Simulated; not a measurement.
The system is Ta2O5.

```
Ta O
1.0
     4.41862   -3.32676    0.00000
     4.41862    3.32676    0.00000
    -4.17589    0.00000    4.45973
Ta O
2 5
Direct
  0.79473 0.76807 0.88091
  0.23193 0.20527 0.11909
  0.01684 0.50278 0.03111
  0.10721 0.08208 0.27369
  0.91792 0.89279 0.72631
  0.49722 0.98316 0.96889
  0.54314 0.45686 0.50000
```

The cell comes from a database or a generator and needn't be the stable form of this composition.

- Program: an electronic-structure code
- Task: relaxation of cell and atoms
- Functional: BLYP
- Dispersion: D3(BJ)
- Potentials or basis: built-in PAW
- Cutoff: 420 eV (not typed: the program's choice for these potentials)
- k mesh: 6 × 6 × 6
- Occupations: fermi-dirac, width 0.05 eV
- Spin: no spin polarisation

At the start: volume 18.73 Å³/atom.

Question: Where does the relaxation end?

Answer: It ends after 23 steps and the volume is 13.66 Å³/atom (-27.1 %); space group C2/m (No. 12, to 0.05 Å).

The path:
| step | energy change (eV) | largest force (eV/Å) | volume (Å³) |
| --- | --- | --- | --- |
| 1 | 0.0000 | 0.1593 | 131.11 |
| 2 | -0.0512 | 0.2855 | 127.46 |
| 3 | -0.0940 | 0.4492 | 124.15 |
| 4 | -0.1461 | 0.2839 | 120.47 |
| 5 | -0.1739 | 0.1858 | 116.33 |
| 6 | -0.1872 | 0.2088 | 114.81 |
| 7 | -0.1867 | 0.0128 | 115.87 |
| 8 | -0.1856 | 0.0077 | 116.19 |
| 9 | -0.1849 | 0.0026 | 116.39 |
| 10 | -0.1883 | 0.0041 | 116.39 |
| 11 | -0.2214 | 0.2429 | 111.79 |
| 12 | -0.2828 | 1.0938 | 106.59 |
| 13 | -0.4667 | 1.4667 | 101.51 |
| 14 | -0.7702 | 2.4852 | 96.48 |
| 15 | -0.9782 | 1.3036 | 96.12 |
| 16 | -1.0726 | 0.3593 | 95.63 |
| 17 | -1.0802 | 0.1242 | 95.64 |
| 18 | -1.0813 | 0.0054 | 95.59 |
| 19 | -1.0815 | 0.0028 | 95.56 |
| 20 | -1.1092 | 0.0048 | 95.56 |
| 21 | -1.1105 | 0.0111 | 95.65 |
| 22 | -1.1107 | 0.0007 | 95.63 |
| 23 | -1.1111 | 0.0007 | 95.63 |

Final structure:
```
Ta O
1.0
     3.92733   -3.81390    0.86599
     3.92733    3.81390    0.86599
    -2.83754    0.00000    2.56668
Ta O
2 5
Cartesian
  3.4013 -0.1185 3.8384
  1.6158 -0.1185 0.4602
  1.9645 1.7881 0.4343
  -0.1772 -0.1180 1.2165
  5.1943 -0.1180 3.0822
  3.0527 1.7881 3.8643
  2.5086 -0.1205 2.1493
```

Caveat: the volume moved by over 15 %; the plane-wave basis is chosen anew once the cell has moved, so the energies of steps on either side of that aren't comparable; the pressure holds a Pulay correction of +0.8 GPa for the finite cutoff; the PAW data sets come from PBE, with cores solved anew for the run's functional, which leaves a small shift of forces and pressure.

Time and hardware: the BLYP+D3(BJ) cell relaxation behind this (7 atoms in its input) needed 2.9 min (wall time) on 4 threads of Arm Neoverse V2, with a peak memory of 0.6 GiB. Launch command: `dft run input.yaml --threads 4 --pin off --max-ram 11264MiB --backend cpu --events-out ev --progress --plain --runs-dir out`. The host was shared, so the time is rough. The program was a development build.
